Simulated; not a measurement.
# ⁸⁷Sr nuclear quadrupole resonance in Sr2ZnWO6

Cell: a Materials Project structure (computed, not necessarily an observed phase), atoms as given.

Space group P2_1/c (No. 14); a = 5.7365, b = 5.6753, c = 9.8717 Å, β = 125.43°.

| site | Wyckoff | site symmetry | x | y | z |
| --- | --- | --- | --- | --- | --- |
| Sr | 4e | 1 | 0.7466 | 0.9871 | 0.7500 |
| Zn | 2c | -1 | 0.0000 | 0.0000 | 0.5000 |
| W | 2b | -1 | 0.5000 | 0.5000 | 0.5000 |
| O9 | 4e | 1 | 0.3099 | 0.2405 | 0.5297 |
| O13 | 4e | 1 | 0.2719 | 0.7206 | 0.5300 |
| O17 | 4e | 1 | 0.7962 | 0.5053 | 0.7390 |

One atom of each set is listed.

Computed with an electronic-structure code: DFT, r2SCAN, plane waves and PAW, scalar-relativistic, 500 eV cutoff, Γ-centred 5×4×3 k-points, Fermi–Dirac smearing 0.02 eV.

⁸⁷Sr: I = 9/2, Q = 305.0 mb (year-2017 value). Static lattice, zero field.

**Question.** The simulated lines lie at 1.43, 1.88, 2.94, 3.31, 3.95 MHz. What are |C_Q|, η and |V_zz| at Sr?

**Answer.** For I = 9/2 and η = 0 the lines are |C_Q|/24 times 1, 2, 3 and 4; η shifts the lowest up most. At large η the states mix, and weaker lines appear at sums of the main ones; lines under 5 % of the strongest are left out. Here |C_Q| = 23.8 MHz, η = 0.25 and |V_zz| = 3.23 × 10²¹ V/m². The calculation gives V_zz negative; the lines don't show the sign. The site has 12 O at 2.56–3.18 Å.

At this cell the r2SCAN pressure is -8 GPa, so with r2SCAN the cell would shrink if it were relaxed. The entry's cell may itself be off. The largest force is 0.7 eV/Å, so the atoms aren't at the calculated equilibrium and relaxing them would move these values. Without spin–orbit coupling (the program notes it for Sr) the gradients can shift by some per cent, and by up to a factor of two, as the program warns.

Hardware: 1 thread of Arm Neoverse V2 (aarch64; 8 cores open to the job, memory cap 2.5 GiB, no GPU), a shared host with a load of 0.6 a core. Wall time 2.1 min, CPU time 2.1 min, peak memory 1.4 GiB.
